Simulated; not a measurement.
GdIn3:

```
Gd In
1.0
     4.63934    0.00000    0.00000
     0.00000    4.63934    0.00000
     0.00000    0.00000    4.63934
Gd In
1 3
Direct
  0.00000 0.00000 0.00000
  0.50000 0.50000 0.00000
  0.00000 0.50000 0.50000
  0.50000 0.00000 0.50000
```

The cell comes from a database or a generator and needn't be the stable form of this composition.

Program: an electronic-structure code. Alike in all runs: task band structure; potentials or basis all-electron LAPW, scalar-relativistic; spin collinear, ferromagnetic start; cell as given; k mesh 6 × 6 × 6; cutoff (eV) 170; smearing fermi-dirac 0.05 eV; basis error allowed 0.002 eV/atom.

Task: Order these runs on this cell by their pressure, lowest first.
A. level LDA
B. level PBEsol
C. level r2SCAN

Result: A (-4.2 GPa), B (-2.1 GPa), C (-0.2 GPa).

Caveats: an open f shell can end in a state above the lowest.

Run times: 3 timed runs behind this (inputs of 4 atoms) needed 80 s to 2.4 min of wall time each, on 4 threads of Intel Xeon at 2.5 GHz (Skylake/Cascade Lake). The hosts were shared, so the times are rough. The program was a development build.
